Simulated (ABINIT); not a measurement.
# Ni3Pt (Pm-3m) in ABINIT: reference runs

Aim: a first look at Ni3Pt with PBEsol, on the cell as given.

Program: ABINIT 10.8.3 (patched build). These are calculated values, not measurements. Logs are shortened: lines on timing, memory, paths and dates and some standing lists are left out, and cuts for length are marked. The log counts tension as positive stress, the text compression.

## 1. The crystal as given

Symmetry: Pm-3m, No. 221, cubic system. Conventional cell: a = 3.625 Å, b = 3.625 Å, c = 3.625 Å, α = 90.00°, β = 90.00°, γ = 90.00°. Pt (site symmetry m-3m) is surrounded by 12 Ni at 2.56 Å. Around Ni (site symmetry 4/mmm) lie 4 Pt at 2.56 Å and 8 Ni at 2.56 Å.

The cell comes from a database or a generator and needn't be the stable form of this composition.

## 2. Single point, PBEsol, collinear spin, ferromagnetic start

Input file run.abi:

```
# Pseudopotentials
pp_dirpath "./"
pseudos "Pt.GGA_PBE-JTH.xml, Ni.GGA_PBE-JTH.xml"

# Structure
acell 6.8494385535 6.8494385535 6.8494385535
rprim
     1.0000000000     0.0000000000     0.0000000000
     0.0000000000     1.0000000000     0.0000000000
     0.0000000000     0.0000000000     1.0000000000
ntypat 2
znucl 78 28
natom 4
typat 1 2 2 2
xred
     0.0000000000     0.0000000000     0.0000000000
     0.5000000000     0.5000000000     0.0000000000
     0.0000000000     0.5000000000     0.5000000000
     0.5000000000     0.0000000000     0.5000000000

# Plane-wave basis
ecut 41.0
pawecutdg 63.0
pawxcdev 0

# k points
kptopt 1
ngkpt 7 7 7
nshiftk 1
shiftk 0.0 0.0 0.0

# Exchange and correlation
ixc -116133

# Bands and occupations
nband 40
occopt 3
tsmear 0.05 eV

# Spin
nsppol 2
spinat
     0.0000000000     0.0000000000     0.0000000000
     0.0000000000     0.0000000000     1.0000000000
     0.0000000000     0.0000000000     1.0000000000
     0.0000000000     0.0000000000     1.0000000000

# SCF cycle
nstep 100
tolvrs 1.0e-9

# Output
iomode 3
prtwf 0
prtden 0
prteig 0
prtebands 0
```

Potentials or basis: JTH PAW PBE v2.0.

On the command line:

```bash
$ abinit run.abi > log 2>&1
```

run.abo:

```text
.Version 10.8.3 of ABINIT
 Symmetries : space group Pm -3 m (#221); Bravais cP (primitive cubic)
================================================================================
 Values of the parameters that define the memory need of the present run
     intxc =       0    ionmov =       0      iscf =      17    lmnmax =      18
     lnmax =       6     mgfft =      40  mpssoang =       3    mqgrid =    3001
     natom =       4  nloc_mem =       2    nspden =       2   nspinor =       1
    nsppol =       2      nsym =      48    n1xccc =       1    ntypat =       2
    occopt =       3   xclevel =       2
       mpw =        4044          nfft =       64000          nkpt =          20
 PAW method is used; the additional fine FFT grid is defined by:
   mgfftf=        50    nfftf =    125000
================================================================================
================================================================================

--------------------------------------------------------------------------------
------------- Echo of variables that govern the present computation ------------
--------------------------------------------------------------------------------
 -outvars: echo values of preprocessed input variables --------
            acell      6.8494385535E+00  6.8494385535E+00  6.8494385535E+00 Bohr
              amu      1.95080000E+02  5.86900000E+01
             ecut      4.10000000E+01 Hartree
              ixc     -116133
         kptrlatt        7    0    0      0    7    0      0    0    7
          kptrlen      4.79460699E+01
            natom           4
            nband          40
            ngfft          40      40      40
          ngfftdg          50      50      50
             nkpt          20
           nspden           2
           nsppol           2
            nstep         100
             nsym          48
           ntypat           2
           occopt           3
        pawecutdg      6.30000000E+01 Hartree
         pawxcdev           0
           prtden           0
        prtebands           0
           prteig           0
            prtwf           0
          spgroup         221
           spinat      0.0000000000E+00  0.0000000000E+00  0.0000000000E+00
                       0.0000000000E+00  0.0000000000E+00  1.0000000000E+00
                       0.0000000000E+00  0.0000000000E+00  1.0000000000E+00
                       0.0000000000E+00  0.0000000000E+00  1.0000000000E+00
           tolvrs      1.00000000E-09
           tsmear      1.83746611E-03 Hartree
[... 196 lines left out ...]
   0.36926    0.37325    0.37325    0.37325    0.38316    0.38316    0.39694    0.39694
   0.39694    0.47204    0.47204    0.47204    0.69404    0.76931    0.76931    0.85669
      occupation numbers for kpt#   1
   1.00000    1.00000    1.00000    1.00000    1.00000    1.00000    1.00000    1.00000
   1.00000    1.00000    1.00000    1.00000    1.00000    1.00000    1.00000    1.00000
   1.00000    1.00000    1.00000    1.00000    1.00000    1.00000    1.00000    1.00000
   1.00000    0.99998    0.99998    0.99998    0.99572    0.99572    0.11387    0.11387
   0.11387    0.00000    0.00000    0.00000    0.00000    0.00000    0.00000    0.00000
 prteigrs : prtvol=0 or 1, do not print more k-points.

 Eigenvalues (hartree) for nkpt=  20  k points, SPIN DOWN:
 kpt#   1, nband= 40, wtk=  0.00292, kpt=  0.0000  0.0000  0.0000 (reduced coord)
  -3.37301   -3.37216   -3.37216   -1.92485   -1.92485   -1.92485   -1.92302   -1.92302
  -1.92302   -1.92030   -1.92030   -1.92030    0.04002    0.17674    0.17674    0.21849
   0.21849    0.21849    0.24332    0.32254    0.32254    0.32254    0.36625    0.36625
   0.39063    0.40107    0.40107    0.40107    0.40264    0.40264    0.42000    0.42000
   0.42000    0.47168    0.47168    0.47168    0.70383    0.77613    0.77613    0.85776
      occupation numbers for kpt#   1
   1.00000    1.00000    1.00000    1.00000    1.00000    1.00000    1.00000    1.00000
   1.00000    1.00000    1.00000    1.00000    1.00000    1.00000    1.00000    1.00000
   1.00000    1.00000    1.00000    1.00000    1.00000    1.00000    1.00000    1.00000
   0.79919    0.01338    0.01338    0.01338    0.00574    0.00574    0.00000    0.00000
   0.00000    0.00000    0.00000    0.00000    0.00000    0.00000    0.00000    0.00000
 prteigrs : prtvol=0 or 1, do not print more k-points.

--- !EnergyTerms
iteration_state     : {dtset: 1, }
comment             : Components of total free energy in Hartree
kinetic             :  9.45923321057387E+01
hartree             :  1.36898771847259E+02
xc                  : -2.26507932698561E+01
Ewald energy        : -3.50622023387531E+02
psp_core            :  1.94922574168927E+01
local_psp           : -4.02408584193324E+02
PAW spherical_terms : -1.46845425564097E+01
internal            : -5.39382582037230E+02
'-kT*entropy'       : -2.07219596744812E-03
total_energy        : -5.39384654233198E+02
total_energy_eV     : -1.46774041614945E+04
...

--- !EnergyTermsDC
iteration_state     : {dtset: 1, }
comment             : '"Double-counting" decomposition of free energy'
band_energy         : -4.33973443555955E+01
Ewald energy        : -3.50622023387531E+02
psp_core            :  1.94922574168927E+01
xc_dc               : -1.30346875336269E+02
PAW spherical_terms : -3.45085765817746E+01
internal            : -5.39382562244277E+02
'-kT*entropy'       : -2.07219596744812E-03
total_energy_dc     : -5.39384634440244E+02
total_energy_dc_eV  : -1.46774036229008E+04
...

--- !EnergyTermsWithPAWCore
iteration_state     : {dtset: 1, }
comment             : 'Components of total free energy, including PAW core contributions'
Total energy        : -2.29672422056880E+04
Total energy DC     : -2.29672421858950E+04
Total energy (eV)   : -6.24970498663972E+05
Total energy DC (eV): -6.24970498125378E+05
...

 Cartesian components of stress tensor (hartree/bohr^3)
  sigma(1 1)=  1.32056179E-04  sigma(3 2)=  0.00000000E+00
  sigma(2 2)=  1.32056179E-04  sigma(3 1)=  0.00000000E+00
  sigma(3 3)=  1.32056179E-04  sigma(2 1)=  0.00000000E+00

-Cartesian components of stress tensor (GPa)         [Pressure= -3.8852E+00 GPa]
- sigma(1 1)=  3.88522694E+00  sigma(3 2)=  0.00000000E+00
- sigma(2 2)=  3.88522694E+00  sigma(3 1)=  0.00000000E+00
- sigma(3 3)=  3.88522694E+00  sigma(2 1)=  0.00000000E+00

== END DATASET(S) ==============================================================
================================================================================

 -outvars: echo values of variables after computation  --------
            acell      6.8494385535E+00  6.8494385535E+00  6.8494385535E+00 Bohr
           etotal     -5.3938463444E+02
            fcart     -0.0000000000E+00 -0.0000000000E+00 -0.0000000000E+00
                      -0.0000000000E+00 -0.0000000000E+00 -0.0000000000E+00
                      -0.0000000000E+00 -0.0000000000E+00 -0.0000000000E+00
                      -0.0000000000E+00 -0.0000000000E+00 -0.0000000000E+00
           strten      1.3205617943E-04  1.3205617943E-04  1.3205617943E-04
                       0.0000000000E+00  0.0000000000E+00  0.0000000000E+00
           xangst      0.0000000000E+00  0.0000000000E+00  0.0000000000E+00
                       1.8122833938E+00  1.8122833938E+00  0.0000000000E+00
                       0.0000000000E+00  1.8122833938E+00  1.8122833938E+00
                       1.8122833938E+00  0.0000000000E+00  1.8122833938E+00
             xred      0.0000000000E+00  0.0000000000E+00  0.0000000000E+00
                       5.0000000000E-01  5.0000000000E-01  0.0000000000E+00
                       0.0000000000E+00  5.0000000000E-01  5.0000000000E-01
                       5.0000000000E-01  0.0000000000E+00  5.0000000000E-01
 Calculation completed.
```

Run time: 8.4 min. Hardware: 1 thread of Arm Neoverse V1, shared host; peak memory 0.3 GiB.

Results:

| Item | Value |
| --- | --- |
| Free energy | -14677.4036 eV |
| Pressure | -3.9 GPa |
| Band gap on the k mesh | none (metal or under the smearing width) |
| Net moment | 2.09 μB per cell |
| Site moments | Pt +0.29; Ni +0.64 μB |
| Valence electrons inside the program's atomic spheres | Pt 8.74; Ni 15.83 |

Caveat: small starting moments can end in a higher magnetic state in this program; the PAW data sets were made with another functional, which shifts forces and pressure a little. Spin-orbit coupling is left out, which matters for the levels of Pt.
